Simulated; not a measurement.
Rough cost of magnetic runs on TlCrS2 (R3m), 2 threads of Arm Neoverse V1, on a shared host.

```yaml
crystal:
  lattice:
    - [1.76900, 1.02133, 7.30667]
    - [-1.76900, 1.02133, 7.30667]
    - [0.00000, -2.04267, 7.30667]
  atoms:
    - { symbol: Cr, position: [0.00000, 0.00000, 0.00000] }
    - { symbol: Tl, position: [0.16670, 0.16670, 0.16670] }
    - { symbol: S, position: [0.39000, 0.39000, 0.39000] }
    - { symbol: S, position: [0.61000, 0.61000, 0.61000] }
```

| run | functional, mesh | k points solved | bands | iterations | wall time (s) | peak memory (GiB) |
| --- | --- | --- | --- | --- | --- | --- |
| LAPW: volume scaled by 1.05 | PBE, 11×11×11 | 146 | 48 | 18 | 370 | 1.5 |
| PAW: free moments from the typed start | PBE, 11×11×11 | 146 | 26 | 11 | 52 | 0.69 |
| PAW: volume scaled by 1.18, start moments a quarter as large | PBE, 11×11×11 | 146 | 24 | 13 | 45 | 0.73 |
| PAW: volume scaled by 0.85, no spin polarisation | PBE, 11×11×11 | 146 | 24 | 7 | 9.5 | 0.46 |
| PAW: no spin polarisation | PBE, 11×11×11 | 146 | 24 | 7 | 18 | 0.5 |
| PAW: volume scaled by 1.1, no spin polarisation | PBE, 11×11×11 | 146 | 24 | 7 | 19 | 0.52 |
| PAW: volume scaled by 0.8, no spin polarisation | PBE, 11×11×11 | 146 | 24 | 7 | 9.3 | 0.45 |
| PAW: volume scaled by 0.95 | PBE, 11×11×11 | 146 | 26 | 11 | 48 | 0.68 |
| PAW: volume scaled by 0.9 | PBE, 11×11×11 | 146 | 26 | 11 | 36 | 0.66 |

Q: Roughly how much dearer is an iteration by LAPW than by PAW among the runs with the first row's mesh and spin treatment (collinear)?

A: About 5 times (medians of wall time over iterations; times from a shared host are rough).
